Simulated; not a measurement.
**Notes on CuHgSBr**

```xyz
16
Lattice="9.9784 0.0000 0.0000 0.0000 9.1557 0.0000 0.0000 0.0000 4.1254" Properties=species:S:1:pos:R:3 pbc="T T T"
Hg    2.4946    2.0460    2.0627
Hg    7.4838    7.1097    2.0627
Br    2.4946    8.9534    0.0000
Br    7.4838    0.2023    0.0000
Hg    4.9892    4.5779    2.0627
Hg    0.0000    4.5779    2.0627
S     4.8415    2.2230    2.0627
S     5.1369    6.9327    2.0627
S     9.8307    6.9327    2.0627
S     0.1477    2.2230    2.0627
Br    2.4946    4.9175    0.0000
Br    7.4838    4.2382    0.0000
Cu    5.7455    1.8897    0.0000
Cu    4.2328    7.2660    0.0000
Cu    0.7564    7.2660    0.0000
Cu    9.2220    1.8897    0.0000
```

Method: PBE, no spin polarisation; PAW, plane waves to 420 eV, 3×3×6 Γ-centred mesh, fermi-dirac occupations (width 0.1 eV), atoms fixed.

Which orbitals make up the band edges?

Within 0.7 eV of the edges, the states project mainly on Cu d (64 %), Br p (16 %) and S p (14 %) below the gap and on Hg s (26 %), S p (24 %) and Cu s (15 %) above it.

Is it stable against the elements?

-0.27 eV an atom against the elements' usual phases (free molecules for gases, crystals otherwise, with no correction for O₂ or N₂), so it is bound against them; other compounds may still compete. Relaxing would lower it.

Metal or insulator? Give the gap.

The gap on the k mesh is 0.86 eV; the mesh may miss the band edges, so the true gap of this level can be smaller.

Describe some of the short contacts.

S–Cu at 2.28 Å: least valence density 0.52 e/Å³ and ELF 0.22 there. Hg–S at 2.35 Å: least valence density 0.69 e/Å³ and ELF 0.51 there. Br–Cu at 2.42 Å: least valence density 0.42 e/Å³ and ELF 0.21 there. These are pseudo-fields; inside the PAW spheres they differ from the all-electron ones.

Origin: a database entry at a rescaled volume. Caveats: an odd or shifted mesh can miss the band edges, so this level's true gap may be smaller; no spin-orbit coupling, which can shift this gap by tenths of an eV.

Cost: the run behind this (16 atoms in its input) needed 3.3 min of wall time on one thread (processor not recorded). The program was a development build.
